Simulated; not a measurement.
# WC (Fm-3m): notebook, part 2 of 2

Earlier steps stand in the parts before.

### 5 Projected density of states, LDA+U

Input file input.yaml:

```yaml
crystal:
  lattice:
    - [0.0, 2.192684, 2.192684]
    - [2.192684, 0.0, 2.192684]
    - [2.192684, 2.192684, 0.0]
  atoms:
    - { symbol: W, position: [0.0, 0.0, 0.0] }
    - { symbol: C, position: [0.5, 0.5, 0.5] }
hamiltonian:
  xc: lda
  pseudopotentials: { kind: paw }
  hubbard: { sites: [{ species: W, l: d, u_eff: 8.0 }] }
kpoints:
  mp_grid: { grid: [10, 10, 10] }
scf:
  occupations: { method: fermi_dirac, width: 0.05 }
  n_extra_bands: 6
output:
  forces: true
  stress: true
  eigenvalues: true
  dos: { projected: true, de: 0.05, nscf_kmesh: { grid: [15, 15, 15] } }
```

Potentials or basis: built-in PAW.

Run with:

```sh
$ dft run input.yaml --threads 2 --pin off --max-ram 5632MiB --backend cpu --events-out ev --progress --plain --runs-dir out
```

Standard output:

```text
Warning: RAYON_NUM_THREADS=2 ignored (pool sized by the plan → 2); use --threads N
W: projections on atomic orbitals take those of the free atom [Kr 4d10 4f14] 5s2 5p6 5d4 6s2, of charge +0.00 (hamiltonian.pseudopotentials.projection_atoms); the dataset's partial waves leave at most 6.5e-5 of an orbital's norm unspanned inside its sphere
C: projections on atomic orbitals take those of the free atom [He] 2s2 2p2, of charge +0.00 (hamiltonian.pseudopotentials.projection_atoms); the dataset's partial waves leave at most 3.7e-9 of an orbital's norm unspanned inside its sphere
scf.n_extra_bands = 6 over 9 filled bands (N_el = 18.0): the run solves 15 bands
Engine: dft, aarch64-unknown-linux-gnu
Pseudopotentials: kind: paw
Pseudopotential: W, paw, valence charge 14, recommended cutoff 420 eV (normal), W.paw
Pseudopotential: C, paw, valence charge 4, recommended cutoff 420 eV (normal), C.paw
Functional definition: SPW92
  exchange = slater_x
  correlation = pw_c
Crystal: 2 atoms, lattice volume = 21.084 Å³
Basis set: ecut = 420 eV, 411 PW (Γ)
Bands: 15, of which v1, the nominal top of the filled ones, is band 9 counted from 1 (8 counted from 0)
Symmetry: 48 space group operations
[... 46 lines left out ...]
  E_core_change = 0.345985  (= ΣΔE_core)
  E_smearing   = -0.007743  (= −TS)
  E_closure    = 0.000000  (closes the sum)
  Σ components = -10362.462042   (vs F -10362.462042, Δ=0.00e0)
--- Forces (eV/Å), atoms counted from 1 ---
  atom   1  W     -0.00000000     0.00000000     0.00000000
  atom   2  C      0.00000000    -0.00000000    -0.00000000
  max |Σ_I F_I| component: 7.63e-30 eV/Å
--- Stress (GPa, compression-positive) ---
      -14.738696       0.000000       0.000000
        0.000000     -14.738696      -0.000000
        0.000000      -0.000000     -14.738696
  P = ⅓ Tr σ = -14.7387 GPa (-147.387 kbar)
--- Band table (eV; the first three rows and the last of 47) ---
  k-point 0: bands = ["-54.0436", "-18.0469", "-18.0469", "-18.0469", "5.8153", "18.6358", "18.6358", "18.6358", "20.4835", "20.4835", "20.4835", "20.9271", "20.9271", "28.0546", "31.1784"]
  k-point 1: bands = ["-54.0401", "-18.1050", "-18.0532", "-18.0532", "6.0961", "17.7792", "18.3344", "18.3344", "19.4380", "19.4380", "20.8014", "22.8153", "22.8153", "28.5555", "31.8137"]
  k-point 2: bands = ["-54.0308", "-18.2545", "-18.0694", "-18.0694", "6.8906", "16.1656", "17.0769", "17.0769", "19.9173", "19.9173", "21.2364", "25.1381", "25.1381", "29.5678", "33.2013"]
  k-point 46: bands = ["-53.9934", "-18.4642", "-18.3661", "-18.2569", "9.1322", "15.4044", "15.5376", "15.6351", "21.1337", "22.6092", "23.6122", "24.9365", "26.6554", "32.4810", "33.6002"]
Occupation matrices written to <dir>
```

dos.tsv:

```text
# E-E_F[eV]	g_bin_mean(E)[states/eV]	N(E)
# format = dft-dos/2
# fermi_ev = 21.435504
# fermi_mp_grid = 15 15 15
# fermi_mp_shift = 0 0 0
# nscf_kmesh_grid = 15 15 15
# nscf_kmesh_shift = 0 0 0
# tetrahedron_fermi_ev = 21.413016
# g_bin_mean(E): the states in a bin one row spacing wide, centred on E, divided by that spacing. States that the method places at a single energy (under output.dos.method: tetrahedron, those of a tetrahedron whose four corners have one energy) are counted whole in the row whose bin holds that energy (on the edge of two bins, in the lower row). The sum of g_bin_mean over a run of rows, times the row spacing, is the number of states from half a spacing under the first of them to half a spacing over the last (a plain sum, not the trapezoid rule).
-75.979123	0.000000e0	0.000000e0
-75.929123	0.000000e0	0.000000e0
-75.879123	0.000000e0	0.000000e0
-75.829123	0.000000e0	0.000000e0
-75.779123	0.000000e0	0.000000e0
-75.729123	0.000000e0	0.000000e0
[... 1794 lines left out ...]
14.020877	0.000000e0	3.000000e1
14.070877	0.000000e0	3.000000e1
```

occupation_matrices:

```text
# The occupation matrices of the corrected shells as a run of the program 0.0.0 ended. An entry of
# hamiltonian.hubbard.sites starts from them by `starting_ns: <path of this file>`, where that key's refused
# combinations let it.
# Free energy -10362.462042 eV.
# projection_atom_W: [Kr 4d10 4f14] 5s2 5p6 5d4 6s2
# projection_atom_C: [He] 2s2 2p2
format: dft-occupation-matrices/1
state: converged
spin: unpolarized
projectors: all-electron-ortho-atomic
projection_frame: null
lattice: # Å
  - [0.0, 2.192684, 2.192684]
  - [2.192684, 0.0, 2.192684]
  - [2.192684, 2.192684, 0.0]
atoms: # fractions of the lattice vectors
  - {symbol: W, position: [0.0, 0.0, 0.0]}
  - {symbol: C, position: [0.5, 0.5, 0.5]}
sites: # a site counts the atoms from 0
  - {site: 0, l: d, shell: 5, starting_ns: [{spin: up, occupation_matrix: site0_d}]} # 4.693 electrons, filled orbitals 0
occupation_matrices: # on the real harmonics m = 0, +1, -1, ... of the Cartesian axes; of spinors up first
  site0_d:
    matrix:
      - [0.4292892927882026, -1.0842021724855044e-19, 5.963111948670274e-19, -3.469446951953614e-18, 2.168404344971009e-19]
      - [1.0842021724855044e-19, 0.49589653383017424, 7.589415207398531e-19, 2.168404344971009e-19, 4.336808689942018e-19]
      - [3.2526065174565133e-19, 1.3010426069826053e-18, 0.49589653383017424, -3.2526065174565133e-19, -1.0842021724855044e-19]
      - [-2.710505431213761e-18, 0.0, -9.75781955236954e-19, 0.42928929278820316, -4.87890977618477e-19]
      - [2.168404344971009e-19, 4.336808689942018e-19, -1.0842021724855044e-19, -1.0842021724855044e-18, 0.49589653383017424]
```

Wall time 1.9 s (2 threads of Arm Neoverse V2, shared host); peak memory 0.28 GiB.

Results:

```yaml
Free_energy: -10362.4620 eV
Pressure: -14.7 GPa
Band_gap_on_the_k_mesh: none (metal or under the smearing width)
Density_of_states_at_the_Fermi_level: 1.13 states/eV per cell
```

States per cell in windows of 1 eV (zero at the Fermi level; states under -8 eV left out):
```csv
from (eV),total,W 5d,C 2p,C 2s,W 6s,W 5p
-8.0,0.76,0.30,0.36,0.03,0.06,0.01
-7.0,0.79,0.34,0.38,0.02,0.03,0.01
-6.0,2.79,1.44,1.25,0.03,0.01,0.04
-5.0,0.79,0.40,0.36,0.01,0.00,0.01
-4.0,0.38,0.18,0.19,0.00,0.00,0.00
-3.0,0.47,0.25,0.19,0.00,0.00,0.00
-2.0,0.65,0.43,0.19,0.01,0.01,0.00
-1.0,0.86,0.64,0.18,0.01,0.01,0.00
0.0,1.25,0.99,0.20,0.02,0.02,0.00
1.0,1.65,1.29,0.28,0.03,0.04,0.00
2.0,1.58,1.15,0.35,0.02,0.05,0.00
3.0,0.53,0.29,0.15,0.04,0.03,0.00
4.0,0.58,0.28,0.15,0.06,0.05,0.00
5.0,0.76,0.32,0.16,0.12,0.08,0.00
6.0,0.99,0.37,0.22,0.17,0.06,0.00
7.0,0.71,0.20,0.18,0.07,0.06,0.00
```

Eigenvalues of the final occupation matrices:
```csv
site,spin,trace,eigenvalues
site 1,1,2.35,0.43 0.43 0.50 0.50 0.50
```

Caveat: the pressure holds a Pulay correction of +0.4 GPa for the finite cutoff; U without spin polarisation on a metal has little footing; the PAW data sets come from PBE, with cores solved anew for the run's functional, which leaves a small shift of forces and pressure; the U is typed as a test and isn't derived for this compound.

### 6 Overview

```csv
U,gap on the mesh (eV),pressure (GPa)
W d U = 4 eV,none,-15.6
W d U = 5 eV,none,-15.4
W d U = 6 eV,none,-15.2
W d U = 8 eV,none,-14.7
```

Alike in all rows: task projected density of states; level LDA+U; potentials or basis built-in PAW; no spin polarisation; cell as given; k mesh 10 × 10 × 10; cutoff (eV) 420; smearing fermi-dirac 0.05 eV.

Every run on the cell as given and a fine mesh finds a metal.

Caveats: U without spin polarisation on a metal has little footing; the PAW data sets come from PBE, with cores solved anew for the run's functional, which leaves a small shift of forces and pressure; the U is typed as a test and isn't derived for this compound.

Total energies depend on the potentials used, so only differences within one code and one set of settings carry meaning.
